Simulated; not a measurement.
Crystal: SiS2.

```
S Si
1.0
    -2.78200    4.77250    2.77600
     2.78200   -4.77250    2.77600
     2.78200    4.77250   -2.77600
S Si
4 2
Cartesian
  1.1618 -1.1282 2.7760
  1.6202 5.9007 0.0000
  1.6202 3.6443 2.7760
  1.1618 1.1282 0.0000
  0.0000 0.0000 1.3880
  0.0000 0.0000 4.1640
```

```yaml
Program: an electronic-structure code
Task: relaxation of cell and atoms
Functional: r2SCAN
Potentials_or_basis: built-in PAW
Cutoff: "500 eV (not typed: the program's choice for these potentials)"
k_mesh: 7 × 7 × 7
Occupations: fermi-dirac, width 0.05 eV
Spin: no spin polarisation
```

At the start: volume 24.57 Å³/atom.

**Question.** Where does the relaxation end?

**Answer.** It ends after 6 steps and the volume is 26.54 Å³/atom (+8.0 %); space group Ibam (No. 72, to 0.05 Å).

The path:
```
step  energy change (eV)  largest force (eV/Å)  volume (Å³)
   1              0.0000                0.0095       147.43
   2             -0.0197                0.0440       154.50
   3             -0.0226                0.0095       157.40
   4             -0.0225                0.0261       158.91
   5             -0.0229                0.0011       159.23
   6             -0.0239                0.0012       159.23
```

Final structure:
```
S Si
1.0
    -2.89775    4.95465    2.77261
     2.89775   -4.95465    2.77261
     2.89775    4.95465   -2.77261
S Si
4 2
Cartesian
  1.1579 -1.1363 2.7726
  1.7398 6.0909 0.0000
  1.7398 3.8184 2.7726
  1.1579 1.1363 0.0000
  0.0000 0.0000 1.3863
  0.0000 0.0000 4.1589
```

Caveat: the plane-wave basis is chosen anew once the cell has moved, so the energies of steps on either side of that aren't comparable; the PAW data sets come from PBE, with cores solved anew for the run's functional, which leaves a small shift of forces and pressure.

The r2SCAN cell relaxation behind this (6 atoms in its input) took 77 s of wall time on 2 threads of Arm Neoverse V2, with a peak memory of 1 GiB. The command was `dft run input.yaml --threads 2 --pin off --max-ram 5632MiB --backend cpu --events-out ev --progress --plain --runs-dir out`. The host was shared, so the time is rough. The program was a development build.
